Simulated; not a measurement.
A plane-wave DFT run (scalar-relativistic PAW potentials unless the input names others): input and command.

```yaml
crystal:
  lattice:
    - [2.4589569351, 0.0, 0.0]
    - [-1.2294784676, 2.1295191726, 0.0]
    - [0.0, 0.0, 59.6135152347]
  atoms:
    - { symbol: C, position: [0.0, 0.0, 0.1258103967] }
    - { symbol: C, position: [0.6666666667, 0.3333333333, 0.1258146899] }
    - { symbol: C, position: [0.0, 0.0, 0.4697298734] }
    - { symbol: C, position: [0.3333333333, 0.6666666667, 0.4697255801] }
    - { symbol: C, position: [0.0, 0.0, 0.5302701266] }
    - { symbol: C, position: [0.6666666667, 0.3333333333, 0.5302744199] }
    - { symbol: C, position: [0.3333333333, 0.6666666667, 0.8741853101] }
    - { symbol: C, position: [0.0, 0.0, 0.8741896033] }
basis:
  ecutwfc: 420
kpoints:
  mp_grid: { grid: [15, 15, 1] }
hamiltonian:
  xc: pbesol
scf:
  occupations: { method: gaussian, width: 0.1 }
  max_iter: "yes please"
output:
  forces: true
  eigenvalues: true
  stress: true
efield:
  axis: 3
  dipole_correction: true
  ramp_width: 0.04
```

```bash
dft run input.yaml --threads 1 --pin off --max-ram 2560MiB --backend cpu --events-out ev --progress --plain --runs-dir out
```

Task: Will this input run?

Result: The program refuses it, because of a value of the wrong type (scf.max_iter: not typed → "yes please"). Without that key it is accepted.

Abridged log:
```
Error: YAML parse error: error: line 23 column 13: invalid u64
  --> <input>:23:13
   |
21 | scf:
22 |   occupations: { method: gaussian, width: 0.1 }
23 |   max_iter: "yes please"
   |             ^ invalid u64
24 | output:
25 |   forces: true
   |
```